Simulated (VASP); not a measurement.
BeSe under changes of volume

One of the cells (17.024 Å³/atom); the others are scaled copies at fixed shape and fractional positions:

```
Se Be
1.0
     0.00000    2.57248    2.57248
     2.57248    0.00000    2.57248
     2.57248    2.57248    0.00000
Se Be
1 1
Direct
  0.75000 0.75000 0.75000
  0.00000 0.00000 0.00000
```

```yaml
Program: VASP 6.6.1
Functional: HSE06
Potentials_or_basis: VASP PAW PBE potentials, release 64 (Se, Be)
Cutoff: 520 eV
k_mesh: 6 × 6 × 6
Occupations: gaussian, width 0.02 eV
Spin: no spin polarisation
```

```csv
volume (Å³/atom),energy over the lowest point (meV/atom),pressure (GPa),gap on the mesh (eV)
16.343,7.37,3.6,3.40
16.683,1.78,1.7,3.45
17.024,0.00,0.0,3.49
17.364,?,?,?
17.705,6.49,-3.0,3.58
```

Q: What does the run at 17.364 Å³/atom give?

A: Energy over the lowest point 1.68 meV/atom; pressure -1.6 GPa; gap on the mesh 3.54 eV.

Worked out: A Birch-Murnaghan fit of order 2 (a polynomial in V^(-2/3)) to the other rows has its minimum at 17.02 Å³/atom with B0 = V·E''(V) = 81 GPa. It gives 1.68 meV/atom at 17.364 Å³/atom, against the run's 1.68, and -dE/dV = -1.5 GPa, against -1.6. A straight line through the other rows of the gap, of slope 2.23 eV per unit of ln V, gives 3.54 eV, against the run's 3.54.

Energies are extrapolated to zero smearing.

Caveats: the PAW data sets were made with another functional, which shifts forces and pressure a little.

A mesh can miss the band edges. Spin-orbit coupling on Se is left out.

Run times: 5 timed runs behind this (HSE06 equation of state; inputs of 2 atoms) took 52 to 61 s of wall time each (median 57 s), on 4 MPI ranks of Intel Xeon Platinum 8259CL (Skylake/Cascade Lake). Launch command: `mpirun -np 4 vasp_std > vasp.out`. The hosts were shared, so the times are rough.
